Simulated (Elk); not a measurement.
## Sb: Fourier components of the all-electron density

```yaml
crystal:
  lattice:
    - [-1.87134, 1.87134, 1.87134]
    - [1.87134, -1.87134, 1.87134]
    - [1.87134, 1.87134, -1.87134]
  atoms:
    - { symbol: Sb, position: [0.00000, 0.00000, 0.00000] }
```

The conventional cell has a = 3.743 Å, b = 3.743 Å, c = 3.743 Å, α = 90.00°, β = 90.00°, γ = 90.00°. Sb (atom 1) has 8 Sb at 3.24 Å as nearest neighbours.

Structure from Materials Project entry mp-7761 (possibly hypothetical), not relaxed further.

Spin–orbit coupling is left out, though it moves levels of the heavy atoms by tenths of an eV or more.

Method: DFT, PBE, all-electron APW+lo, Dirac cores, scalar-relativistic bands (Elk 11.2.3 with local patches).

The runs use a Γ-centred 12×12×12 k mesh, Fermi–Dirac smearing of 0.0816 eV, R·Kmax = 8 on the mean sphere radius, lmax = 10, no spin polarisation; no run of a second program bears this one out, and levels, gaps and moments can depend on Elk's basis and start.

|F| is in electrons for the cell listed above (1 atom), for atoms at rest (no thermal factor, no anomalous dispersion); h k l refer to that cell's reciprocal vectors, one member of each set of equal d and |F|.

| h k l | count | d (Å) | sin θ/λ (1/Å) | F modulus (e) |
| --- | --- | --- | --- | --- |
| 1 0 0 | 12 | 2.6465 | 0.189 | 41.60 |
| 1 -1 1 | 6 | 1.8713 | 0.267 | 37.11 |
| 1 -2 0 | 24 | 1.5279 | 0.327 | 34.12 |
| 0 2 0 | 12 | 1.3232 | 0.378 | 31.74 |
| 2 -1 1 | 24 | 1.1835 | 0.422 | 29.78 |
| 1 1 1 | 8 | 1.0804 | 0.463 | 28.17 |
| 0 2 -3 | 48 | 1.0003 | 0.500 | 26.80 |
| 2 -2 -2 | 6 | 0.9357 | 0.534 | 25.63 |
| 0 0 3 | 12 | 0.8822 | 0.567 | 24.61 |
| 2 2 -3 | 24 | 0.8822 | 0.567 | 24.61 |
| 1 -1 3 | 24 | 0.8369 | 0.597 | ? |
| 1 -4 2 | 24 | 0.7979 | 0.627 | 22.96 |
| 2 -4 0 | 24 | 0.7640 | 0.654 | 22.28 |
| 3 -2 -3 | 72 | 0.7340 | 0.681 | ? |
| 2 -4 3 | 48 | 0.6833 | 0.732 | 20.63 |
| 4 -4 0 | 12 | 0.6616 | 0.756 | ? |
| 4 -4 -1 | 24 | 0.6419 | 0.779 | 19.78 |
| 5 -2 -2 | 24 | 0.6419 | 0.779 | 19.78 |
| 1 1 3 | 30 | 0.6238 | 0.802 | 19.40 |
| 2 -3 -3 | 72 | 0.6071 | 0.824 | 19.05 |

Problem. Fill in the row 3 -2 -3.

Solution. |F| = 21.67 e.

Problem. Fill in the row 4 -4 0.

Solution. |F| = 20.19 e.

Problem. Fill in the row 1 -1 3.

Solution. |F| = 23.73 e.

Problem. What is F(000)?

Solution. The number of electrons in the cell, 51.

Time and hardware: the Elk run behind this took 30 s of wall time on one thread (processor not recorded).
